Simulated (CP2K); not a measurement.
# CaCd (Pm-3m) in CP2K: a series of runs

Aim: see how the results for CaCd move with the level of theory and the settings. Levels: BEEF-vdW, GFN1-xTB-tblite, vdW-DF2. Tasks: band structure, phonons, projected density of states.

All numbers are computed with CP2K 2026.2; they aren't measurements. Logs are shortened: lines on timing, memory, paths and dates and some standing lists are left out, and cuts for length are marked.

### 1 The undisturbed crystal

The structure is cubic, space group Pm-3m (No. 221). The conventional cell has a = 3.809 Å, b = 3.809 Å, c = 3.809 Å, α = 90.00°, β = 90.00°, γ = 90.00°. Around Cd (site symmetry m-3m) lie 8 Ca at 3.30 Å. Ca (site symmetry m-3m) has 8 Cd at 3.30 Å as nearest neighbours.

The cell comes from a database or a generator and needn't be the stable form of this composition.

### 2 Band structure, BEEF-vdW (conventional cell)

Input file cacd_bands.inp:

```
&GLOBAL
  PROJECT cacd_bands
  RUN_TYPE ENERGY_FORCE
  PRINT_LEVEL LOW
&END GLOBAL
&FORCE_EVAL
  METHOD QS
  STRESS_TENSOR ANALYTICAL
  &DFT
    BASIS_SET_FILE_NAME BASIS_MOLOPT
    POTENTIAL_FILE_NAME GTH_POTENTIALS
    &MGRID
      CUTOFF 450
      REL_CUTOFF 60
      NGRIDS 5
    &END MGRID
    &QS
      METHOD GPW
      EPS_DEFAULT 1.0E-9
    &END QS
    &KPOINTS
      SCHEME MONKHORST-PACK 7 7 7
      GAMMA_CENTERED T
      SYMMETRY T
      SYMMETRY_BACKEND SPGLIB
    &END KPOINTS
    &SCF
      SCF_GUESS ATOMIC
      EPS_SCF 1.0E-6
      MAX_SCF 100
      ADDED_MOS 10
      CHOLESKY OFF
      EPS_EIGVAL 1.0E-7
      &DIAGONALIZATION ON
        ALGORITHM STANDARD
      &END DIAGONALIZATION
      &MIXING ON
        METHOD BROYDEN_MIXING
        ALPHA 0.4
        BETA 1.5
        NBUFFER 8
      &END MIXING
      &SMEAR ON
        METHOD FERMI_DIRAC
        ELECTRONIC_TEMPERATURE [K] 580.226
      &END SMEAR
    &END SCF
    &XC
      &XC_FUNCTIONAL BEEFVDW
      &END XC_FUNCTIONAL
      &VDW_POTENTIAL
        POTENTIAL_TYPE NON_LOCAL
        &NON_LOCAL
          TYPE LMKLL
          KERNEL_FILE_NAME vdW_kernel_table.dat
          CUTOFF 300
        &END NON_LOCAL
      &END VDW_POTENTIAL
    &END XC
    &PRINT
      &KPOINTS ON
      &END KPOINTS
      &MULLIKEN ON
        &EACH
          QS_SCF 0
          GEO_OPT 0
          CELL_OPT 0
          MD 0
        &END EACH
        ADD_LAST NUMERIC
      &END MULLIKEN
      &MO ON
        ENERGIES T
        OCCUPATION_NUMBERS T
        &EACH
          QS_SCF 0
          GEO_OPT 0
          CELL_OPT 0
          MD 0
        &END EACH
        ADD_LAST NUMERIC
      &END MO
      &LOWDIN ON
        &EACH
          QS_SCF 0
          GEO_OPT 0
          CELL_OPT 0
          MD 0
        &END EACH
        ADD_LAST NUMERIC
      &END LOWDIN
      &HIRSHFELD ON
        SHAPE_FUNCTION DENSITY
        &EACH
          QS_SCF 0
          GEO_OPT 0
          CELL_OPT 0
          MD 0
        &END EACH
        ADD_LAST NUMERIC
      &END HIRSHFELD
      &BAND_STRUCTURE
        FILE_NAME bands.bs
        ADDED_MOS 4
        &KPOINT_SET
          UNITS B_VECTOR
          NPOINTS 6
          SPECIAL_POINT GAMMA 0.00000000 0.00000000 0.00000000
          SPECIAL_POINT X 0.00000000 0.50000000 0.00000000
          SPECIAL_POINT M 0.50000000 0.50000000 0.00000000
          SPECIAL_POINT GAMMA 0.00000000 0.00000000 0.00000000
          SPECIAL_POINT R 0.50000000 0.50000000 0.50000000
          SPECIAL_POINT X 0.00000000 0.50000000 0.00000000
        &END KPOINT_SET
        &KPOINT_SET
          UNITS B_VECTOR
          NPOINTS 6
          SPECIAL_POINT M 0.50000000 0.50000000 0.00000000
          SPECIAL_POINT R 0.50000000 0.50000000 0.50000000
        &END KPOINT_SET
      &END BAND_STRUCTURE
    &END PRINT
  &END DFT
  &SUBSYS
    &CELL
      CELL_FILE_NAME CaCd.cif
      CELL_FILE_FORMAT CIF
      PERIODIC XYZ
    &END CELL
    &TOPOLOGY
      COORD_FILE_NAME CaCd.cif
      COORD_FILE_FORMAT CIF
      USE_ELEMENT_AS_KIND T
    &END TOPOLOGY
    &KIND Cd
      BASIS_SET DZVP-MOLOPT-SR-GTH-q12
      POTENTIAL GTH-PBE-q12
    &END KIND
    &KIND Ca
      BASIS_SET DZVP-MOLOPT-SR-GTH-q10
      POTENTIAL GTH-PBE-q10
    &END KIND
    &PRINT
      &ATOMIC_COORDINATES ON
      &END ATOMIC_COORDINATES
      &CELL ON
      &END CELL
    &END PRINT
  &END SUBSYS
  &PRINT
    &FORCES ON
    &END FORCES
    &STRESS_TENSOR ON
    &END STRESS_TENSOR
  &END PRINT
&END FORCE_EVAL
```

Input file CaCd.cif:

```cif
data_CaCd
_cell_length_a 3.80926031
_cell_length_b 3.80926031
_cell_length_c 3.80926031
_cell_angle_alpha 90.00000000
_cell_angle_beta 90.00000000
_cell_angle_gamma 90.00000000
_space_group_name_H-M_alt 'Pm-3m'
_space_group_name_Hall '-P 4 2 3'
_space_group_IT_number 221
loop_
_space_group_symop_operation_xyz
'x,y,z'
'-x,-y,-z'
'-y,x,z'
'y,-x,-z'
'-x,-y,z'
'x,y,-z'
'y,-x,z'
'-y,x,-z'
'x,-y,-z'
'-x,y,z'
'-y,-x,-z'
'y,x,z'
'-x,y,-z'
'x,-y,z'
'y,x,-z'
'-y,-x,z'
'z,x,y'
'-z,-x,-y'
'z,-y,x'
'-z,y,-x'
'z,-x,-y'
'-z,x,y'
'z,y,-x'
'-z,-y,x'
'-z,x,-y'
'z,-x,y'
'-z,-y,-x'
'z,y,x'
'-z,-x,y'
'z,x,-y'
'-z,y,x'
'z,-y,-x'
'y,z,x'
'-y,-z,-x'
'x,z,-y'
'-x,-z,y'
'-y,z,-x'
'y,-z,x'
'-x,z,y'
'x,-z,-y'
'-y,-z,x'
'y,z,-x'
'-x,-z,-y'
'x,z,y'
'y,-z,-x'
'-y,z,x'
'x,-z,y'
'-x,z,-y'
loop_
_atom_site_label
_atom_site_type_symbol
_atom_site_symmetry_multiplicity
_atom_site_Wyckoff_symbol
_atom_site_fract_x
_atom_site_fract_y
_atom_site_fract_z
_atom_site_occupancy
Cd1 Cd 1 b 0.5000000000 0.5000000000 0.5000000000 1
Ca1 Ca 1 a 0.0000000000 0.0000000000 0.0000000000 1
```

Potentials or basis: GTH_POTENTIALS Cd GTH-PBE-q12, Ca GTH-PBE-q10; DZVP-MOLOPT-SR-GTH basis.

On the command line:

```sh
OMP_NUM_THREADS=1 cp2k.psmp -i cacd_bands.inp -o cacd_bands.out
```

cacd_bands.out:

```text

 CP2K| version string:                                       CP2K version 2026.2
 CP2K| Input file name                                            cacd_bands.inp

 GLOBAL| Force Environment number                                              1
 GLOBAL| Basis set file name                                        BASIS_MOLOPT
 GLOBAL| Potential file name                                      GTH_POTENTIALS
 GLOBAL| MM Potential file name                                     MM_POTENTIAL
 GLOBAL| Coordinate file name                                           CaCd.cif
 GLOBAL| Method name                                                        CP2K
 GLOBAL| Project name                                                 cacd_bands
 GLOBAL| Run type                                                   ENERGY_FORCE
 GLOBAL| FFT library                                                       FFTW3
[... 6 lines left out ...]
 GLOBAL| Total number of message passing processes                             1
 GLOBAL| Number of threads for this process                                    1
 GLOBAL| CPU model name                                 Intel(R) Xeon(R) 6975P-C

 CELL| Volume [angstrom^3]:                                            55.274135
 CELL| Vector a [angstrom]:       3.809     0.000     0.000   |a| =     3.809260
 CELL| Vector b [angstrom]:       0.000     3.809     0.000   |b| =     3.809260
 CELL| Vector c [angstrom]:       0.000     0.000     3.809   |c| =     3.809260
 CELL| Angle (b,c), alpha [degree]:                                    90.000000
 CELL| Angle (a,c), beta  [degree]:                                    90.000000
 CELL| Angle (a,b), gamma [degree]:                                    90.000000
 CELL| Numerically orthorhombic:                                             YES
 CELL| Periodicity                                                           XYZ

 CELL_REF| Volume [angstrom^3]:                                        55.274135
 CELL_REF| Vector a [angstrom     3.809     0.000     0.000   |a| =     3.809260
 CELL_REF| Vector b [angstrom     0.000     3.809     0.000   |b| =     3.809260
 CELL_REF| Vector c [angstrom     0.000     0.000     3.809   |c| =     3.809260
 CELL_REF| Angle (b,c), alpha [degree]:                                90.000000
 CELL_REF| Angle (a,c), beta  [degree]:                                90.000000
 CELL_REF| Angle (a,b), gamma [degree]:                                90.000000
 CELL_REF| Numerically orthorhombic:                                         YES
 CELL_REF| Periodicity                                                       XYZ

 CELL_CIF| Volume [angstrom^3]:                                        55.274135
 CELL_CIF| Vector a [angstrom     3.809     0.000     0.000   |a| =     3.809260
 CELL_CIF| Vector b [angstrom     0.000     3.809     0.000   |b| =     3.809260
 CELL_CIF| Vector c [angstrom     0.000     0.000     3.809   |c| =     3.809260
 CELL_CIF| Angle (b,c), alpha [degree]:                                90.000000
 CELL_CIF| Angle (a,c), beta  [degree]:                                90.000000
 CELL_CIF| Angle (a,b), gamma [degree]:                                90.000000
 CELL_CIF| Numerically orthorhombic:                                         YES
 CELL_CIF| Periodicity                                                       XYZ

 GENERATE|  Preliminary Number of Bonds generated:                             0
[... 8 lines left out ...]

  Total number of            - Atomic kinds:                                   2
                             - Atoms:                                          2
                             - Shell sets:                                     2
                             - Shells:                                        13
                             - Primitive Cartesian functions:                 11
                             - Cartesian basis functions:                     45
                             - Spherical basis functions:                     39

  Maximum angular momentum of- Orbital basis functions:                        3
                             - Local part of the GTH pseudopotential:          2
                             - Non-local part of the GTH pseudopotential:      4

 MODULE QUICKSTEP: ATOMIC COORDINATES IN ANGSTROM

   Atom Kind Element         X             Y             Z       Z(eff)     Mass
      1    1 Cd   48      1.904630      1.904630      1.904630  12.0000 112.4110
      2    2 Ca   20      0.000000      0.000000      0.000000  10.0000  40.0780
[... 114 lines left out ...]
 MO|      6              -0.104980              -2.856664               2.000000
[... 229 lines left out ...]
 MO|     20               0.596396              16.228749               0.000000
 MO|     21               0.629807              17.137923               0.000000
 MO| Sum:                                                              22.000000
 MO| E(Fermi):            0.219759 a.u.          5.979948 eV
 MO| Band gap:            0.133997 a.u.          3.646247 eV

 MO| EIGENVALUES AND OCCUPATION NUMBERS FOR K POINT 10
 MO|
 MO|  Index      Eigenvalue [a.u.]        Eigenvalue [eV]             Occupation
 MO|      1              -1.357174             -36.930596               2.000000
 MO|      2              -0.633880             -17.248744               2.000000
 MO|      3              -0.630175             -17.147934               2.000000
 MO|      4              -0.630175             -17.147934               2.000000
 MO|      5              -0.106233              -2.890747               2.000000
 MO|      6              -0.101569              -2.763823               2.000000
[... 13 lines left out ...]
 MO|     20               0.619705              16.863020               0.000000
 MO|     21               0.619705              16.863040               0.000000
 MO| Sum:                                                              22.000000
 MO| E(Fermi):            0.219759 a.u.          5.979948 eV
 MO| Band gap:            0.144779 a.u.          3.939648 eV

 MO| EIGENVALUES AND OCCUPATION NUMBERS FOR K POINT 11
 MO|
 MO|  Index      Eigenvalue [a.u.]        Eigenvalue [eV]             Occupation
 MO|      1              -1.356989             -36.925559               2.000000
 MO|      2              -0.632224             -17.203678               2.000000
 MO|      3              -0.632137             -17.201325               2.000000
 MO|      4              -0.632137             -17.201325               2.000000
 MO|      5              -0.103813              -2.824909               2.000000
 MO|      6              -0.102947              -2.801334               2.000000
[... 94 lines left out ...]
 MO|     20               0.607974              16.543822               0.000000
 MO|     21               0.688790              18.742941               0.000000
 MO| Sum:                                                              21.865499
 MO| E(Fermi):            0.219759 a.u.          5.979948 eV

 [... the levels of further k-points ...]

 !-----------------------------------------------------------------------------!
                     Mulliken Population Analysis

 #  Atom  Element  Kind  Atomic population                           Net charge
       1     Cd       1         12.214363                             -0.214363
       2     Ca       2          9.785637                              0.214363
 # Total charge                             22.000000                  0.000000

 !-----------------------------------------------------------------------------!

 !-----------------------------------------------------------------------------!
                           Hirshfeld Charges

  #Atom  Element  Kind  Ref Charge     Population                    Net charge
      1       Cd     1      12.000         11.974                         0.026
      2       Ca     2      10.000         10.026                        -0.026

  Total Charge                                                           -0.000
 !-----------------------------------------------------------------------------!

 LOWDIN POPULATION ANALYSIS

 #  Atom  Element  Kind  Atomic population                           Net charge
       1     Cd       1         13.077561                             -1.077561
       2     Ca       2          8.922439                              1.077561
 # Total charge                             22.000000                  0.000000

 KPOINTS| Band Structure Calculation
 KPOINTS| Number of k-point sets                                               2
 KPOINTS| Number of added MOs/bands                                            4
 KPOINTS| Number of k-points in set    1                                      31
 KPOINTS| In units of b-vector [2pi/Bohr]
 KPOINTS| Special point     1       GAMMA     0.000000     0.000000     0.000000
 KPOINTS| Special point     2           X     0.000000     0.500000     0.000000
 KPOINTS| Special point     3           M     0.500000     0.500000     0.000000
 KPOINTS| Special point     4       GAMMA     0.000000     0.000000     0.000000
 KPOINTS| Special point     5           R     0.500000     0.500000     0.500000
 KPOINTS| Special point     6           X     0.000000     0.500000     0.000000
 KPOINTS| Number of k-points in set    2                                       7
 KPOINTS| In units of b-vector [2pi/Bohr]
 KPOINTS| Special point     1           M     0.500000     0.500000     0.000000
 KPOINTS| Special point     2           R     0.500000     0.500000     0.500000

 ENERGY| Total FORCE_EVAL ( QS ) energy [hartree]            -83.306259766142318

 FORCES| Atomic forces [hartree/bohr]
 FORCES|   Atom     x               y               z               |f|
 FORCES|      1 -1.40822927E-09 -1.40852191E-09 -1.40973648E-09   2.44016405E-09
 FORCES|      2 -6.75557670E-10 -6.75336264E-10 -6.74045834E-10   1.16910009E-09
 FORCES| Sum    -2.08378694E-09 -2.08385817E-09 -2.08378231E-09
 FORCES| Total atomic force                                       3.60926331E-09

 STRESS| Analytical stress tensor [bar]
 STRESS|                        x                   y                   z
 STRESS|      x        2.68905481979E+04   4.13550755889E-04   4.08676149244E-04
 STRESS|      y        4.13550755889E-04   2.68905347658E+04   4.17375394255E-04
 STRESS|      z        4.08676149244E-04   4.17375394255E-04   2.68906095483E+04
 STRESS| 1/3 Trace                                             2.68905641706E+04
 STRESS| Determinant                                           1.94446326028E+13

 STRESS| Eigenvectors and eigenvalues of the analytical stress tensor [bar]
 STRESS|                        1                   2                   3
 STRESS| Eigenvalues   2.68905347509E+04   2.68905482077E+04   2.68906095533E+04
 STRESS|      x          -0.030574868583      0.999510034372      0.006698402901
 STRESS|      y           0.999517836605      0.030537459596      0.005617639126
 STRESS|      z          -0.005410334468     -0.006866931754      0.999961786034
```

Run time: 15 s. Hardware: 1 thread of Intel Xeon 6975P-C (Granite Rapids), shared host; peak memory 0.38 GiB.

Results:

```yaml
Free_energy: -2266.8786 eV
Pressure: 2.7 GPa
Band_gap_on_the_k_mesh: none (metal or under the smearing width)
Mulliken_charges: Cd -0.21; Ca +0.21 e
Hirshfeld_charges: Cd +0.03; Ca -0.03 e
```

Levels at the corners of the path, in eV from the Fermi level:
```csv
point,band 8,band 9,band 10,band 11,band 12,band 13,band 14,band 15
Γ,-8.69,-8.69,-6.07,1.47,1.47,4.14,4.14,4.14
X,-8.69,-8.67,-3.76,-2.58,1.81,2.35,2.35,4.10
M,-8.77,-8.54,-2.66,-0.33,-0.33,1.23,3.42,3.42
Γ,-8.69,-8.69,-6.07,1.47,1.47,4.14,4.14,4.14
R,-8.53,-8.53,-0.51,-0.51,-0.51,0.21,4.38,4.38
X,-8.69,-8.67,-3.76,-2.58,1.81,2.35,2.35,4.10
M,-8.77,-8.54,-2.66,-0.33,-0.33,1.23,3.42,3.42
R,-8.53,-8.53,-0.51,-0.51,-0.51,0.21,4.38,4.38
```

Caveat: Mulliken charges move with the basis; the potentials were made for another functional, which shifts forces and pressure; the basis of atomic orbitals isn't converged, which shifts pressures, moduli and gaps.

[end of part 1 of 2]
